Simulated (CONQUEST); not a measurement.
The system is CsAu.

```
CELL_PARAMETERS angstrom
4.25800 0.00000 0.00000
0.00000 4.25800 0.00000
0.00000 0.00000 4.25800
ATOMIC_POSITIONS crystal
Au 0.00000 0.00000 0.00000
Cs 0.50000 0.50000 0.50000
```

Program: CONQUEST 1.3. Alike in all runs: no spin polarisation; cell as given; k mesh 5 × 5 × 5. Hardware: 1 thread of Intel(R) Xeon(R) Platinum 8259CL CPU @ 2.50GHz (Skylake/Cascade Lake), on a shared host.

Order these runs on this cell by their wall time, lowest first.
A. task single point; level BLYP; potentials or basis PseudoDojo NC PBE, DZ, grid cutoff 100 Ha; smearing methfessel-paxton of order 2 0.2 eV
B. task single point; level revPBE; potentials or basis PseudoDojo NC PBE, DZP, grid cutoff 100 Ha; smearing fermi-dirac 0.1 eV
C. task band structure; level revPBE; potentials or basis PseudoDojo NC PBE, DZP, grid cutoff 100 Ha; smearing fermi-dirac 0.1 eV

C (14 s), A (32 s), B (68 s).

Caveats: the atomic basis is small (some runs).
